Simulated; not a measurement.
**Which element?**

Cell vectors (Å):

```
2.7785 0.0000 0.0000
0.0000 2.7785 0.0000
0.0000 0.0000 3.9139
```

```json
{"atom": "Ti", "a": "0.5000", "b": "0.5000", "c": "0.5000"}
{"atom": "X", "a": "0.0000", "b": "0.0000", "c": "0.0000"}
```

Level of theory: PBEsol, all-electron LAPW, with spin-orbit coupling. k mesh 12×12×8, fine mesh 16×16×10, Fermi-Dirac smearing of 0.080 eV, lines of 0.2 eV, Drude damping 0.03 eV.

Independent-particle optical response of a crystal from Kohn-Sham bands on the fine mesh with a Drude term, no local fields or excitons; Cartesian axes as in the cell vectors.

```json
{"Fine mesh": "16, 16, 10", "Line width": "0.2 eV", "Drude damping": "0.03 eV", "Further gaussian width": "0.3 eV"}
```

| photon energy (eV) | dielectric imag xx |
| --- | --- |
| 1.2 | 20.68 |
| 2.4 | 18.05 |
| 3.6 | 14.93 |
| 4.8 | 14.71 |
| 6 | 12.61 |
| 7.2 | 3.68 |
| 8.4 | 3.34 |
| 9.6 | 2.01 |
| 10.8 | 0.89 |
| 12 | 0.53 |
| 13.2 | 0.39 |
| 14.4 | 0.31 |
| 15.6 | 0.46 |
| 16.8 | 0.44 |
| 18 | 0.33 |
| 19.2 | 0.27 |
| 20.4 | 0.22 |
| 21.6 | 0.23 |
| 22.8 | 0.22 |
| 24 | 0.21 |
| 25.2 | 0.19 |
| 26.4 | 0.17 |
| 27.6 | 0.17 |
| 28.8 | 0.18 |
| 30 | 0.21 |

Task: All X atoms are one element. Which one was computed?

Result: Ga; the crystal is TiGa (P4/mmm, a database entry that needn't be its stable phase).

Limits of these numbers: filled d bands lie too high at this level, so their transitions start too early; these sums move with the mesh, by several per cent and more for small sheets; spectra summed at the mesh points alone.

Time and hardware: the PBEsol band structure with spin-orbit coupling behind this (2 atoms in its input) took 19 min (wall time) on one thread of Arm Neoverse V2, with a peak memory of 1.5 GiB. Launch command: `dft run input.yaml --threads 1 --pin off --max-ram 3072MiB --backend cpu --events-out ev --progress --plain --runs-dir out`. The host was shared, and the program was a development build.
